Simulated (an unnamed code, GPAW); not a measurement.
# K2PtBr6 with GLLB-SC from a Python script

These are simulated results from GPAW 26.7.0, not measurements. The cell began as a measured structure and was relaxed with r2SCAN in plane waves (unnamed code). All runs are without spin polarisation.

Space group Fm-3m (No. 225), cubic; a = 10.381 Å in the conventional setting, 31.07 Å³ an atom. K is surrounded by 12 Br at 3.67 Å; Pt is surrounded by 6 Br at 2.48 Å; Br is surrounded by 1 Pt at 2.48 Å and 4 K at 3.67 Å.

GLLB-SC is a model potential. Its fundamental gap is the Kohn-Sham gap plus a derivative discontinuity, which the script evaluates at the band edges among the listed k points. Its total energy isn't variational and serves nothing here.

The script, run.py:

```python
import json
from ase import Atoms
from gpaw import GPAW, PW, FermiDirac

atoms = Atoms(['K', 'K', 'Pt', 'Br', 'Br', 'Br', 'Br', 'Br', 'Br'],
              cell=[[0.0, 5.19033036, 5.19033036], [5.19033036, 0.0, 5.19033036], [5.19033036, 5.19033036, 0.0]],
              scaled_positions=[[0.25, 0.25, 0.25], [0.75, 0.75, 0.75], [0.0, 0.0, 0.0], [0.760784797, 0.239215203, 0.239215203], [0.239215203, 0.760784797, 0.239215203], [0.239215203, 0.760784797, 0.760784797], [0.760784797, 0.239215203, 0.760784797], [0.239215203, 0.239215203, 0.760784797], [0.760784797, 0.760784797, 0.239215203]],
              pbc=True)
calc = GPAW(mode=PW(400), xc='GLLBSC', kpts={'size': (4, 4, 4), 'gamma': True},
            occupations=FermiDirac(0.02), maxiter=100, legacy_gpaw=True, txt='gpaw.txt')
atoms.calc = calc
res = {'energy': atoms.get_potential_energy(force_consistent=True)}
res['electrons'] = calc.get_number_of_electrons()
res['k'] = calc.get_ibz_k_points().tolist()
res['levels'] = [calc.get_eigenvalues(kpt=i).tolist() for i in range(len(res['k']))]
points = [[0.0, 0.0, 0.0], [0.5, 0.0, 0.5], [0.625, 0.25, 0.625], [0.375, 0.375, 0.75], [0.5, 0.5, 0.5], [0.5, 0.25, 0.75], [0.0, 0.5, 0.5]]
bands = calc.fixed_density(kpts=points, symmetry='off', nbands=round(res['electrons']) // 2 + 6, convergence={'bands': -2}, txt='bands.txt')
res['points'] = [bands.get_eigenvalues(kpt=i).tolist() for i in range(len(points))]
homo, lumo = bands.get_homo_lumo()
potential = calc.hamiltonian.xc.response.calculate_discontinuity_potential(homo, lumo)
res['discontinuity'] = bands.hamiltonian.xc.response.calculate_discontinuity(potential)
json.dump(res, open('results.json', 'w'))
print('free energy (eV):', round(res['energy'], 5))
```

Command: `python run.py`.

The log gpaw.txt, trimmed of paths, versions and times, then the last line on the terminal. An iter line gives the energy in eV and the logarithms of the changes of orbitals (plane waves alone) and density (c: converged):

```
___ ___ ___ _ _ _
 |   |   |_  | | | |

 | | | | | . | | | |

 |__ |  _|___|_____|  26.7.0
 |___|_|

Input parameters:
  kpts: {gamma: True,
         size: (4, 4, 4)}
  maxiter: 100
  mode: {ecut: 400.0,
         name: pw}
  occupations: {fixmagmom: False,
                name: fermi-dirac,
                width: 0.02}
  xc: GLLBSC

System changes: positions, numbers, cell, pbc, initial_charges, initial_magmoms

Initialize ...

species:
  K:
    name:    Potassium
    Z:       19.0
    valence: 9
    core:    10
    charge:  0.0  # [|e|]
    compensation charges:
      type: gauss
      rc: 0.35  # [Å]
      lmax: 2
    cutoffs:
      filter: 1.91  # [Å]
      core: 1.27  # [Å]
    projectors
    | kind |    occ | energy [eV] | rcut [Å] |

    |------|--------|-------------|----------|

    |   3s |  2.000 |     -35.517 |    1.122 |

    |   4s |  1.000 |      -3.176 |    1.122 |

    |   3p |  6.000 |     -18.819 |    1.106 |

    |    p |        |       8.392 |    1.106 |

    |    d |        |       0.000 |    0.937 |

    Using partial waves for K as LCAO basis

  Pt:
    name:    Platinum
    Z:       78.0
    valence: 16
    core:    62
    charge:  0.0  # [|e|]
    compensation charges:
      type: gauss
      rc: 0.41  # [Å]
      lmax: 2
    cutoffs:
      filter: 2.26  # [Å]
      core: 2.26  # [Å]
    projectors
    | kind |    occ | energy [eV] | rcut [Å] |

    |------|--------|-------------|----------|

    |   6s |  1.000 |      -8.677 |    1.307 |

    |   5p |  6.000 |     -58.996 |    1.371 |

    |   6p |  0.000 |      -2.754 |    1.371 |

    |   5d |  9.000 |      -9.406 |    1.307 |

    |    s |        |      18.535 |    1.307 |

    |    d |        |      17.806 |    1.307 |

    Using partial waves for Pt as LCAO basis

  Br:
    name:    Bromine
    Z:       35.0
    valence: 7
    core:    28
    charge:  0.0  # [|e|]
    compensation charges:
      type: gauss
      rc: 0.35  # [Å]
      lmax: 2
    cutoffs:
      filter: 1.98  # [Å]
      core: 2.38  # [Å]
    projectors
    | kind |    occ | energy [eV] | rcut [Å] |

    |------|--------|-------------|----------|

    |   4s |  2.000 |     -23.401 |    1.111 |

    |   4p |  5.000 |     -11.410 |    1.111 |

    |    s |        |       3.810 |    1.111 |

    |    p |        |      15.801 |    1.111 |

    |    d |        |       0.000 |    1.111 |

    Using partial waves for Br as LCAO basis

Reference energy: -958086.864581  # eV

Spin-paired calculation

Convergence criteria:
 Maximum [total energy] change in last 3 cyles: 0.0005 eV / valence electron
 Maximum integral of absolute [dens]ity change: 0.0001 electrons / valence electron
 Maximum integral of absolute [eigenst]ate change: 4e-08 eV^2 / valence electron
 Maximum number of scf [iter]ations: 100
 (Square brackets indicate name in SCF output, whereas a 'c' in
 the SCF output indicates the quantity has converged.)

Symmetries present (total): 48

  ( 1  0  0)  ( 1  0  0)  ( 1  0  0)  ( 1  0  0)  ( 1  0 -1)  ( 1  0 -1)
  ( 1  0 -1)  ( 1 -1  0)  ( 0  1  0)  ( 0  0  1)  ( 1  0  0)  ( 1 -1  0)
  ( 1 -1  0)  ( 1  0 -1)  ( 0  0  1)  ( 0  1  0)  ( 1 -1  0)  ( 1  0  0)

  ( 1  0 -1)  ( 1  0 -1)  ( 1 -1  0)  ( 1 -1  0)  ( 1 -1  0)  ( 1 -1  0)
[... 23 lines left out ...]
  (-1  0  1)  (-1  0  1)  (-1  0  0)  (-1  0  0)  (-1  0  0)  (-1  0  0)
  (-1  1  0)  (-1  0  0)  ( 0  0 -1)  ( 0 -1  0)  (-1  1  0)  (-1  0  1)
  (-1  0  0)  (-1  1  0)  ( 0 -1  0)  ( 0  0 -1)  (-1  0  1)  (-1  1  0)

64 k-points: 4 x 4 x 4 Monkhorst-Pack grid + [1/8,1/8,1/8]
8 k-points in the irreducible part of the Brillouin zone
       k-points in crystal coordinates                weights
   0:     0.00000000    0.00000000    0.00000000          1/64
   1:     0.25000000    0.25000000    0.00000000          6/64
   2:     0.25000000    0.25000000    0.25000000          8/64
   3:     0.50000000    0.25000000   -0.25000000          6/64
   4:     0.50000000    0.25000000    0.25000000         12/64
   5:     0.50000000    0.50000000    0.00000000          3/64
   6:     0.50000000    0.50000000    0.25000000         24/64
   7:     0.50000000    0.50000000    0.50000000          4/64

Wave functions: Plane wave expansion
  Cutoff energy: 400.000 eV
  Number of coefficients (min, max): 5029, 5104
  Pulay-stress correction: 0.000000 eV/Ang^3 (de/decut=0.000000)
  Using FFTW library
  ScaLapack parameters: grid=1x1, blocksize=None
  Wavefunction extrapolation:
    Improved wavefunction reuse through dual PAW basis

Occupation numbers: Fermi-Dirac:
  width: 0.0200  # eV

Eigensolver
   Davidson(niter=2)

Densities:
  Coarse grid: 35*35*35 grid
  Fine grid: 70*70*70 grid
  Total Charge: 0.000000

Density mixing:
  Method: separate
  Backend: msr1
  Linear mixing parameter: 0.05
  old densities: 10
  Width of damping distribution: 1.1
  Damping of long wavelength oscillations: 20

Hamiltonian:
  XC and Coulomb potentials evaluated on a 70*70*70 grid
  Using the GLLBSC Exchange-Correlation functional
  External potential:
    NoExternalPotential

XC parameters: GLLBSC functional being used consists of
  -----------------------------------------------------------------------
  | Weight | Module     | Description                                   |

  -----------------------------------------------------------------------
  |  1.000 | SCREENING  | GGA_X_PBE_SOL with 2 nearest neighbor stencil |

  |  1.000 | RESPONSE   | eps=0.0500 eV                                 |

  |  1.000 | XC         | GGA_C_PBE_SOL with 2 nearest neighbor stencil |

  -----------------------------------------------------------------------

Total number of cores used: 1

Number of atoms: 9
Number of atomic orbitals: 46
Number of bands in calculation: 46
Number of valence electrons: 76
Bands to converge: occupied

... initialized

Initializing position-dependent things.

Density initialized from atomic densities
Creating initial wave functions:
  46 bands from LCAO basis set
Positions:
   0 K      2.595165    2.595165    2.595165    ( 0.0000,  0.0000,  0.0000)
   1 K      7.785496    7.785496    7.785496    ( 0.0000,  0.0000,  0.0000)
   2 Pt     0.000000    0.000000    0.000000    ( 0.0000,  0.0000,  0.0000)
   3 Br     2.483212    5.190330    5.190330    ( 0.0000,  0.0000,  0.0000)
   4 Br     5.190330    2.483212    5.190330    ( 0.0000,  0.0000,  0.0000)
   5 Br     7.897449    5.190330    5.190330    ( 0.0000,  0.0000,  0.0000)
   6 Br     5.190330    7.897449    5.190330    ( 0.0000,  0.0000,  0.0000)
   7 Br     5.190330    5.190330    2.483212    ( 0.0000,  0.0000,  0.0000)
   8 Br     5.190330    5.190330    7.897449    ( 0.0000,  0.0000,  0.0000)

Unit cell:
           periodic     x           y           z      points  spacing
  1. axis:    yes    0.000000    5.190330    5.190330    35     0.1712
  2. axis:    yes    5.190330    0.000000    5.190330    35     0.1712
  3. axis:    yes    5.190330    5.190330    0.000000    35     0.1712

  Lengths:   7.340236   7.340236   7.340236
  Angles:   60.000000  60.000000  60.000000

Effective grid spacing dv^(1/3) = 0.1868

iter:   1   -35.274817
iter:   2   -33.579342   -0.69  -1.34
iter:   3   -31.801703   -1.70  -1.31
iter:   4   -30.204415   -1.49  -1.47
iter:   5   -30.463850   -2.51  -1.33
iter:   6   -29.967112   -1.91  -1.49
iter:   7   -29.847546   -3.19  -2.19
iter:   8   -29.862030   -3.37  -2.11
iter:   9   -29.925877   -3.16  -2.11
iter:  10   -29.911991   -4.66  -2.73
iter:  11   -29.904713c  -5.26  -3.23
iter:  12   -29.909588c  -5.84  -3.40
iter:  13   -29.909586c  -6.85  -3.98
iter:  14   -29.908720c  -7.18  -4.20c
iter:  15   -29.908925c  -7.93c -4.57c

Converged after 15 iterations.

Energy contributions relative to reference atoms: (reference = -958086.864581)

Kinetic:       +127.878496
Potential:     -121.111518
External:        +0.000000
XC:             -35.314392
Entropy (-ST):   -0.000000
Local:           -1.361510
SIC:             +0.000000
--------------------------
Free energy:    -29.908925
Extrapolated:   -29.908925

GLLBSC response reference energy: -0.68703 eV (from HOMO)

Showing only first 2 kpts
 Kpt  Band  Eigenvalues  Occupancy
  0    36     -0.68721    2.00000
  0    37     -0.68720    2.00000
  0    38      1.89391    0.00000
  0    39      1.89391    0.00000

  1    36     -0.97691    2.00000
  1    37     -0.69530    2.00000
  1    38      1.32315    0.00000
  1    39      1.88597    0.00000

Fermi level: 0.33171

Gap: 1.439 eV
Transition (v -> c):
  (s=0, k=0, n=37, [0.00, 0.00, 0.00]) -> (s=0, k=5, n=38, [0.50, 0.50, 0.00])
Direct/indirect transitions are different
Direct gap: 1.455 eV
Transition at: (s=0, k=5, n=37, [0.50, 0.50, 0.00])

free energy (eV): -29.90892
```

The gap in the log is over the mesh alone; results.json adds the listed points. GLLB-SC gives a gap of 2.08 eV (1.439 eV Kohn-Sham over the listed points plus 0.639 eV discontinuity). On the same cell, plane-wave PBE (unnamed code, 4×4×4 k points and the special points) gives a gap of 1.10 eV and r2SCAN a gap of 1.34 eV; on shared hosts these took about 8.7 and 20 core-seconds on the 9-atom cell. Spin-orbit coupling, left out in all these runs, can cut or reorder the gap by tenths of an eV, up to about 1 eV with Pb or Bi.

Spin-orbit coupling is left out, which matters wherever the heavy atoms make up the band edges.
